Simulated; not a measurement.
The system is HfB.

```
Hf B
1.0
     0.00000    2.31000    2.31000
     2.31000    0.00000    2.31000
     2.31000    2.31000    0.00000
Hf B
1 1
Direct
  0.49568 0.50149 0.50193
  0.00634 0.99059 0.00624
```

The cell isn't the ideal one: atoms moved at random, drawn with an rms of 0.02 Å.

```yaml
Program: an electronic-structure code
Task: relaxation of cell and atoms
Functional: LDA
Potentials_or_basis: built-in PAW
Cutoff: "420 eV (not typed: the program's choice for these potentials)"
k_mesh: 12 × 12 × 12
Occupations: gaussian, width 0.05 eV
Spin: spin-orbit coupling, no magnetisation
```

At the start: volume 12.33 Å³/atom.

Q: Where does the relaxation end?

A: It ends after 7 steps and the volume is 13.33 Å³/atom (+8.2 %); space group Fm-3m (No. 225, to 0.05 Å).

The path:
| step | energy change (eV) | largest force (eV/Å) | volume (Å³) |
| --- | --- | --- | --- |
| 1 | 0.0000 | 0.4146 | 24.65 |
| 2 | -0.0832 | 0.1228 | 27.71 |
| 3 | -0.1073 | 0.0936 | 26.78 |
| 4 | -0.1082 | 0.0003 | 26.66 |
| 5 | -0.1101 | 0.0002 | 26.66 |
| 6 | -0.1101 | 0.0000 | 26.67 |
| 7 | -0.1101 | 0.0000 | 26.67 |

Final structure:
```xyz
2
Lattice="0.0000 2.3713 2.3713 2.3713 0.0000 2.3713 2.3713 2.3713 0.0000" Properties=species:S:1:pos:R:3 pbc="T T T"
Hf    2.3716    2.3834    2.3643
B     0.0003    0.0121   -0.0070
```

Caveat: the plane-wave basis is chosen anew once the cell has moved, so the energies of steps on either side of that aren't comparable; the PAW data sets come from PBE, with cores solved anew for the run's functional, which leaves a small shift of forces and pressure.

Run time: the LDA cell relaxation behind this (2 atoms in its input) took 6.6 min of wall time on one thread of AMD EPYC 9R45 (Zen 5). The command was `dft run input.yaml --threads 1 --pin off --max-ram 2560MiB --backend cpu --events-out ev --progress --plain --runs-dir out`. The host was shared, so the time is rough. The program was a development build.
